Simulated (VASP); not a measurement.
Wanted: the native input for a VASP 6.6.1 run.

* Task: relaxation of cell and atoms
* Functional: PBEsol
* Potentials or basis: VASP PAW PBE potentials, release 64 (Zr_sv, Pb_d, O)
* Cutoff: 600 eV
* k mesh: 6 × 6 × 6
* Occupations: gaussian, width 0.02 eV
* Spin: no spin polarisation
* Further INCAR settings: ALGO = Fast; EDIFF = 1e-07; IBRION = 2; EDIFFG = -0.005; NSW = 90; ISIF = 3

The structure of ZrPbO3 lies in POSCAR:

```
ZrPbO3
1.0
    4.1763560000      0.0000000000      0.0000000000
    0.0000000000      2.9806970000      3.0669830000
    0.0000000000     -2.9806970000      3.0669830000
Zr Pb O
1 1 3
Direct
    0.5000000000      0.5068830000      0.5068830000
    0.0000000000      0.9450220000      0.9450220000
    0.5000000000      0.0320340000      0.5631540000
    0.5000000000      0.5631540000      0.0320340000
    0.0000000000      0.5599060000      0.5599060000
```

The cell comes from a database or a generator and needn't be the stable form of this composition.

The input as run:

INCAR

```
PREC = Accurate
ENCUT = 600
EDIFF = 1E-7
ISMEAR = 0
SIGMA = 0.02
LREAL = F
LASPH = T
NELM = 100
ALGO = Fast
ISIF = 3
LWAVE = F
LCHARG = F
GGA = PS
IBRION = 2
NSW = 90
EDIFFG = -0.005
```

KPOINTS

```
Automatic mesh
0
Gamma
  6 6 6
```

Potentials or basis: VASP PAW PBE potentials, release 64 (Zr_sv, Pb_d, O).

Launch:

```sh
$ cat potpaw_PBE.64/Zr_sv/POTCAR potpaw_PBE.64/Pb_d/POTCAR potpaw_PBE.64/O/POTCAR > POTCAR
$ mpirun -np 1 vasp_std > vasp.out
```

It gave:

```json
{
 "Relaxed volume": "14.46 Å³/atom",
 "Relaxed cell": "a = 4.117 Å, b = 4.191 Å, c = 4.191 Å, α = 88.74°, β = 90.00°, γ = 90.00°",
 "Space group after relaxing (to 0.05 Å)": "Amm2 (No. 38)",
 "Energy gained by relaxing": "17.7 meV/atom",
 "Ionic steps": "14",
 "Pressure after relaxing": "0.0 GPa",
 "Largest force after relaxing": "0.003 eV/Å",
 "Band gap on the k mesh": "2.58 eV, indirect (least direct gap 2.83 eV)"
}
```

Caveat: the PAW data sets were made with another functional, which shifts forces and pressure a little; spin-orbit coupling is left out, which as a rule narrows the gap of such compounds by several tenths of an eV.

Run time: 15 min on 1 thread of Intel(R) Xeon(R) 6975P-C (Granite Rapids), with other jobs on the host, peak memory 0.31 GiB.
